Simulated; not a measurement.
**Ca$_{2}$AsI: quadrupole couplings from first principles**

```xyz
4
Lattice="2.1985 1.2693 7.4300 -2.1985 1.2693 7.4300 0.0000 -2.5386 7.4300" Properties=species:S:1:pos:R:3 pbc="T T T"
Ca    0.0000    0.0000    5.1557
Ca    0.0000    0.0000   17.1343
As    0.0000    0.0000   11.1450
I     0.0000    0.0000    0.0000
```

Atom numbers follow the list: Ca1, Ca2, As3, I4.

The conventional cell has a = 4.397 Å, b = 4.397 Å, c = 22.290 Å, α = 90.00°, β = 90.00°, γ = 120.00°. Ca (atom 1) is surrounded by 3 As at 2.92 Å. As (atom 3) has 6 Ca at 2.92 Å as nearest neighbours. Around I (atom 4) lie 6 Ca at 3.41 Å.

The cell is COD entry 1538039, as deposited and not checked against the literature; nothing was relaxed.

Methods: DFT, PBEsol, all-electron PAW with datasets made for the crystal, scalar-relativistic; DFT, PBEsol, PAW with the program's default frozen-core files, scalar-relativistic.

For the crystal-made all-electron datasets (AE datasets): a Γ-centred 7×7×7 k mesh, Fermi–Dirac smearing of 0.03 eV, cutoff 280 eV (chosen by the program for this cell), no spin polarisation. PAW takes a cutoff of 420 eV at this cell (files made with PBE, cores remade for this functional). The runs share mesh, smearing and spin set-up.

Spin–orbit coupling is left out, which moves gradients at and beside heavy atoms by some per cent and at worst by a factor of two.

Vzz is the principal value of largest size of the traceless field-gradient tensor, in 10²¹ V/m², and η = (Vxx − Vyy)/Vzz with |Vzz| ≥ |Vyy| ≥ |Vxx|.

Problem. Give the field gradient at each independent site.

Solution. 
```tsv
site	site symmetry	Vzz (η), AE datasets	Vzz (η), PAW
Ca1	3m	1.62 (η = 0.00)	1.62 (η = 0.00)
As3	-3m	2.48 (η = 0.00)	2.47 (η = 0.00)
I4	-3m	2.95 (η = 0.00)	2.94 (η = 0.00)
```

Problem. Taking Q(Ca-43) = -0.0408 b, what quadrupole coupling constant follows at Ca1 from AE datasets?

Solution. Cq = eQVzz/h = 24.180 MHz × -0.0408 × (1.62) = -1.6 MHz.

Problem. Taking Q(I-127) = -0.696 b, what quadrupole coupling constant follows at I4 from AE datasets?

Solution. Cq = eQVzz/h = 24.180 MHz × -0.696 × (2.95) = -49.6 MHz.

Time and hardware: of two timed runs behind this (inputs of 4 atoms), the shorter needed 47 s of wall time and the longer 67 s, on one thread of Arm Neoverse V1. Launch command: `dft run input.yaml --threads 1 --pin off --max-ram 4096MiB --backend cpu --events-out ev --progress --plain --runs-dir out`. The hosts were shared, so the times are rough. The program was a development build.
